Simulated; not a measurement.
**Cl: projected DOS by orbital**

```xyz
4
Lattice="3.2642 -2.0575 0.0000 3.2642 2.0575 0.0000 0.0000 0.0000 8.4024" Properties=species:S:1:pos:R:3 pbc="T T T"
Cl    3.2642   -1.5862    5.0814
Cl    3.2642    1.5862    3.3210
Cl    3.2642   -0.4713    0.8802
Cl    3.2642    0.4713    7.5222
```

Atom numbers follow the list: Cl1, Cl2, Cl3, Cl4.

Structure from Materials Project entry mp-22848 (possibly hypothetical), not relaxed further.

Method: DFT, r2SCAN, all-electron LAPW, scalar-relativistic.

Sampling and basis: a Γ-centred 7×7×3 k mesh, Fermi–Dirac smearing of 0.03 eV, basis error target 1 meV/atom, no spin polarisation.

States per eV for one atom of each kind, in 0.4 eV bins named by their centres, from the valence-band top, projected on a minimal set of Löwdin-orthogonalised atomic shells; orbitals are real harmonics on the Cartesian axes, equal curves share a column, and empty bins are left out, as is all above 8.9 eV, near the top of the computed bands.

Cl1 3p:

```
# E all pz px py
-12.6 0.02 0.01 0.00 0.00
-5.8 0.52 0.41 0.00 0.11
-5.4 0.98 0.73 0.00 0.24
-5.0 0.67 0.48 0.00 0.19
-4.6 0.05 0.03 0.00 0.02
-4.2 0.07 0.00 0.07 0.00
-3.8 1.29 0.16 0.66 0.48
-3.4 1.06 0.15 0.44 0.46
-3.0 2.01 0.26 0.94 0.81
-2.6 0.50 0.03 0.36 0.10
-1.4 0.02 0.00 0.02 0.00
-1.0 0.78 0.11 0.39 0.29
-0.6 2.18 0.32 0.80 1.06
-0.2 1.98 0.15 1.28 0.55
2.6 0.10 0.07 0.00 0.03
3.0 1.07 0.79 0.00 0.28
3.4 1.09 0.86 0.00 0.23
8.2 0.01 0.00 0.00 0.00
8.6 0.01 0.01 0.00 0.00
```

Cost: the run behind this (4 atoms in its input) took 65 s on one thread (processor not recorded). The program was a development build.
